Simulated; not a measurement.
Runs of the program on TiPd. It takes space group P4/mmm (No. 123, tetragonal). The conventional cell has a = 2.815 Å, b = 2.815 Å, c = 3.866 Å, α = 90.00°, β = 90.00°, γ = 90.00°. Around Pd (site symmetry 4/mmm) lie 8 Ti at 2.77 Å and 4 Pd at 2.81 Å. Ti (site symmetry 4/mmm) has 8 Pd at 2.77 Å and 4 Ti at 2.81 Å as nearest neighbours. The cell comes from a database or a generator and needn't be the stable form of this composition.

```csv
task,level,potentials or basis,spin,k mesh,cutoff (eV),basis error allowed,pressure (GPa),V0 of scaled cells (Å³/atom),B0 (GPa)
equation of state,r2SCAN,"all-electron LAPW, scalar-relativistic",off,9 × 9 × 7,-,0.001 eV/atom,-,15.30,170
band structure,PBEsol,"all-electron LAPW, scalar-relativistic",off,7 × 7 × 5,253,0.001 eV/atom,-3.6,-,-
band structure,PBEsol,"all-electron LAPW, inner shells corrected to Dirac's equation",off,9 × 9 × 7,253,0.001 eV/atom,-4.0,-,-
band structure,PBEsol,all-electron PAW datasets made for the crystal,off,9 × 9 × 7,260,-,-4.0,-,-
band structure,LDA,"all-electron LAPW, scalar-relativistic",off,9 × 9 × 7,253,0.001 eV/atom,-9.1,-,-
band structure,PBEsol,"all-electron LAPW, relativistic spinors","SOC, no magnetisation",7 × 7 × 5,255,0.001 eV/atom,-3.6,-,-
band structure,PBEsol,"all-electron LAPW, scalar-relativistic",off,9 × 9 × 7,253,0.001 eV/atom,-4.0,-,-
equation of state,LDA,"all-electron LAPW, scalar-relativistic",off,9 × 9 × 7,-,0.001 eV/atom,-,(b),191
band structure,PBEsol,"all-electron LAPW, non-relativistic",off,9 × 9 × 7,254,0.001 eV/atom,(c),-,-
equation of state,PBEsol,"all-electron LAPW, scalar-relativistic",off,9 × 9 × 7,-,0.001 eV/atom,-,14.95,(a)
```

Alike in all rows: cell as given; smearing fermi-dirac 0.05 eV.

Estimate the missing entries.

(a) 176; (b) 14.51; (c) 1.5.

Caveats: the cell was scaled at fixed shape and fractional positions, which overstates the stiffness of a crystal with free parameters, most of all of layers and chains (some runs); the k mesh is thin for a metal, which can move the energy by tens of meV per atom (some runs); relativity is left out, which matters for the heavier elements (some runs).

Not every run made on this cell is shown here.

Wall times with 2 atoms in the input: PBEsol band structure (5 runs), 11 to 17 s each; LDA band structure, 28 s; PBEsol band structure with spin-orbit coupling, 1.9 min; LDA equation of state, 2.7 min; PBEsol equation of state, 2.9 min; r2SCAN equation of state, 3 min. They ran on one thread of AMD EPYC 7R13 (Zen 3) or Intel Xeon at 2.7 GHz. Each time covers all that its run computed. The hosts were shared, and the program was a development build.
